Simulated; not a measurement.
# BaCo2As2: band structure with LDA

The system is BaCo2As2.

```
Ba As Co
1.0
    -2.00097    2.00097    6.19561
     2.00097   -2.00097    6.19561
     2.00097    2.00097   -6.19561
Ba As Co
1 2 2
Direct
  0.00000 0.00000 0.00000
  0.34292 0.34292 0.00000
  0.65708 0.65708 0.00000
  0.25000 0.75000 0.50000
  0.75000 0.25000 0.50000
```

The cell is a database's computed one.

* Program: an electronic-structure code
* Task: band structure
* Functional: LDA
* Potentials or basis: built-in PAW
* Cutoff: 420 eV (not typed: the program's choice for these potentials)
* k mesh: 9 × 9 × 9
* Occupations: fermi-dirac, width 0.05 eV
* Spin: collinear spin, ferromagnetic start
* Starting moments: [0.0, 0.0, 0.0, 2.0, 2.0] μB
* Path: [["G", "X", "Y", "S", "G", "Z", "S1", "N", "P", "Y1", "Z"], ["X", "P"]]
* Points for each segment of the path: 14

```json
{
  "Pressure": "-6.2 GPa",
  "Largest force": "0.006 eV/Å",
  "Band gap on the k mesh": "none (metal or under the smearing width)",
  "Net moment": "1.04 μB per cell",
  "Absolute moment": "1.10 μB per cell",
  "Site moments": "Ba +0.02; As +0.00; Co +0.49 μB"
}
```

Forces on the atoms (eV/Å):
```
Ba   0.000  0.000  0.000
As   0.000  0.000  0.006
As   0.000  0.000 -0.006
Co   0.000  0.000  0.000
Co   0.000  0.000  0.000
```

Stress tensor (GPa, compression positive):
```
-7.02  0.00  0.00
 0.00 -7.02  0.00
 0.00  0.00 -4.57
```

Levels at the corners of the path, in eV from the Fermi level:
Spin up:
```tsv
point	band 36	band 37	band 38	band 39	band 40	band 41
Γ	-0.86	-0.74	0.23	2.16	2.16	2.76
X	-1.23	-1.23	-0.84	-0.41	-0.35	3.03
Y	-1.23	-1.12	-0.84	-0.35	-0.34	3.15
S	-1.07	0.23	0.52	1.35	1.43	1.53
Γ	-0.86	-0.74	0.23	2.16	2.16	2.76
Z	-0.69	-0.57	-0.33	0.68	1.94	1.94
S1	-1.07	0.23	0.52	1.35	1.43	1.53
N	-1.31	0.39	0.59	0.76	1.25	2.20
P	-1.23	-1.16	-1.16	-0.37	-0.37	3.77
Y1	-1.23	-1.12	-0.84	-0.35	-0.34	3.15
Z	-0.69	-0.57	-0.33	0.68	1.94	1.94
X	-1.23	-1.23	-0.84	-0.41	-0.35	3.03
P	-1.23	-1.16	-1.16	-0.37	-0.37	3.77
```
Spin down:
```
point  band 35  band 36  band 37  band 38  band 39  band 40
    Γ    -0.54    -0.54     0.00     0.27     2.35     2.35
    X    -1.17    -0.83    -0.83    -0.62     0.19     0.25
    Y    -1.10    -0.84    -0.76    -0.61     0.23     0.25
    S    -1.16    -0.71     0.42     0.82     1.57     1.63
    Γ    -0.54    -0.54     0.00     0.27     2.35     2.35
    Z    -0.37    -0.37    -0.03     0.00     0.85     2.15
   S1    -1.16    -0.71     0.42     0.82     1.57     1.63
    N    -1.00    -0.97     0.57     0.86     0.98     1.56
    P    -0.90    -0.90    -0.83    -0.83     0.23     0.23
   Y1    -1.10    -0.84    -0.76    -0.61     0.23     0.25
    Z    -0.37    -0.37    -0.03     0.00     0.85     2.15
    X    -1.17    -0.83    -0.83    -0.62     0.19     0.25
    P    -0.90    -0.90    -0.83    -0.83     0.23     0.23
```

Wall time 59 s on 2 threads of Intel(R) Xeon(R) Platinum 8375C CPU @ 2.90GHz (Ice Lake), on a shared host, peak memory 0.93 GiB.

Caveat: spin-orbit coupling is left out, which moves the levels of the heavy elements; the PAW data sets come from PBE, with cores solved anew for the run's functional, which leaves a small shift of forces and pressure.
